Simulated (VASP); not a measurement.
Set up this calculation in VASP 6.6.1, as the native input.

```yaml
Task: single point
Functional: PBE
Potentials_or_basis: VASP PAW PBE potentials, release 64 (In_d, Ag, O)
Cutoff: 520 eV
k_mesh: 6 × 6 × 6
Occupations: gaussian, width 0.1 eV
Spin: no spin polarisation
Dipole_correction: no
Further_INCAR_settings: ALGO = Normal; EDIFF = 1e-07; NBANDS = 26
```

The structure of InAgO2 lies in POSCAR:

```
InAgO2
1.0
    1.6674951230      0.9627287582      6.3594024862
   -1.6674951230      0.9627287582      6.3594024862
    0.0000000000     -1.9254575163      6.3594024862
In Ag O
1 1 2
Direct
    0.5000000000      0.5000000000      0.5000000000
    0.0000000000      0.0000000000      0.0000000000
    0.8900850697      0.8900850697      0.8900850697
    0.1099149303      0.1099149303      0.1099149303
```

The cell comes from a database or a generator and needn't be the stable form of this composition.

These files were run (other wordings do the same):

INCAR

```
ALGO = Normal
EDIFF = 1E-7
ENCUT = 520
GGA = PE
ISIF = 2
ISMEAR = 0
LASPH = True
LCHARG = True
LELF = True
LREAL = False
LVHAR = True
LWAVE = False
NBANDS = 26
NELM = 100
PREC = Accurate
SIGMA = 0.1
```

KPOINTS

```
k-points
0
Gamma
  6 6 6
```

Potentials or basis: VASP PAW PBE potentials, release 64 (In_d, Ag, O).

The run is started by

```sh
$ cat potpaw_PBE.64/In_d/POTCAR potpaw_PBE.64/Ag/POTCAR potpaw_PBE.64/O/POTCAR > POTCAR
$ mpirun -np 1 vasp_std > vasp.out
```

Results of the run:

```json
{
  "Pressure": "0.4 GPa",
  "Largest force": "0.012 eV/Å",
  "Band gap on the k mesh": "0.23 eV, indirect (least direct gap 0.92 eV)"
}
```

Caveat: spin-orbit coupling is left out, which moves the levels of the heavy elements.

Run time: 2.2 min on 1 thread of Intel(R) Xeon(R) Platinum 8559C (Emerald Rapids), on a shared host, peak memory 0.37 GiB.
